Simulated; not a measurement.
## Debugging a calculation of Li₃Hg

Someone meant to compute Li₃Hg with PBE, plane waves and PAW and wrote this input.

```yaml
crystal:
  lattice:
    - [0.0, 3.2805, 3.2805]
    - [3.2805, 0.0, 3.2805]
    - [3.2805, 3.2805, 0.0]
  atoms:
    - { symbol: Li, position: [0.25, 0.25, 0.25] }
    - { symbol: Li, position: [0.75, 0.75, 0.75] }
    - { symbol: Li, position: [0.5, 0.5, 0.5] }
    - { symbol: Hg, position: [0.0, 0.0, 0.0] }
basis:
  ecutwfc: 420
kpoints:
  mp_grid: { grid: [12, 12, 12] }
hamiltonian:
  xc: pbe
scf:
  occupations: { method: fixed }
output:
  forces: true
  stress: true
  eigenvalues: true
```

Output, shortened:

```text
Error: inconsistent input (scf.occupations.method, magnetization): a σ = 0 step fill (method: fixed, or a smearing width below the step floor) cannot realise an odd electron count (29) without a locked total moment — the per-k integer fill puts the same N_el/2 bands in each spin channel …
```

Question: Which fault does the input hold?
A. A smearing wider than the gap allows
B. No empty bands beside a smearing
C. A key that the program doesn't know
D. Fixed occupations on a metal
E. An unconverged density accepted at the iteration limit

Answer: D. Without a lock, fixed occupations put as many bands into one spin channel as into the other, which a net moment or an odd electron count rules out, and in a metal no fixed count holds at every k-point. The cure is a smearing.

The change to the input:

```diff
 scf:
-  occupations: { method: fixed }
+  occupations: { method: gaussian, width: 0.1 }
```

With the mended input the run converges and gives a pressure of -0.21 GPa, no gap.